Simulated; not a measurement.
Runs of the program on Te2Au. Symmetry: C2/m, No. 12, monoclinic system. The conventional cell has a = 7.195 Å, b = 4.415 Å, c = 5.070 Å, α = 90.00°, β = 90.04°, γ = 90.00°. Around Au (site symmetry 2/m) lie 6 Te at 2.67 to 2.98 Å. Around Te (site symmetry m) lie 3 Au at 2.67 to 2.98 Å.

```csv
task,level,spin,cell,k mesh,smearing,points for each segment of the path,gap on the mesh (eV),pressure (GPa),relaxed volume (Å³/atom),largest force (eV/Å)
relaxation of cell and atoms,PBE,off,relaxed,7 × 7 × 5,fermi-dirac 0.05 eV,-,none,0.0,(a),-
relaxation of cell and atoms,LDA,off,relaxed,7 × 7 × 5,fermi-dirac 0.05 eV,-,none,0.0,24.85,-
band structure,PBE,"SOC, no magnetisation",as given,5 × 5 × 4,fermi-dirac 0.05 eV,14,none,1.4,-,0.24
band structure,PBE,off,as given,7 × 7 × 5,fermi-dirac 0.05 eV,14,none,1.4,-,(b)
band structure,LDA,off,as given,7 × 7 × 5,fermi-dirac 0.05 eV,14,none,-4.1,-,0.07
phonons,PBE,off,as given,5 × 5 × 4,fermi-dirac 0.05 eV,-,none,-,-,-
single point,PBE,off,as given,7 × 7 × 5,gaussian 0.011 eV,-,none,1.4,-,0.28
```

Alike in all rows: potentials or basis built-in PAW; cutoff (eV) 420.

Fill in the values left out.

(a) 26.78; (b) 0.27.

Caveats: the plane-wave basis is chosen anew once the cell has moved, so the energies of steps on either side of that aren't comparable (some runs); the PAW data sets come from PBE, with cores solved anew for the run's functional, which leaves a small shift of forces and pressure (some runs); spin-orbit coupling is left out, which moves the levels of the heavy elements (some runs); some modes are imaginary (some runs).

A k mesh can miss the band edges, and rows without SOC leave out spin-orbit coupling on Au, Te.

A gap of «none» marks a metal or a gap under the smearing width.

Wall times: PBE single point (3 atoms), 2.3 s; PBE band structure (3 atoms), 3.9 s; LDA band structure (3 atoms), 4 s; PBE cell relaxation (3 atoms), 17 s; LDA cell relaxation (3 atoms), 18 s; PBE phonon run, 24 s; PBE band structure with spin-orbit coupling (3 atoms), 39 s. They ran on 2 threads of AMD EPYC 9R45 (Zen 5) or Intel Xeon Platinum 8488C (Sapphire Rapids). Each time covers all that its run computed. The hosts were shared, and the program was a development build.
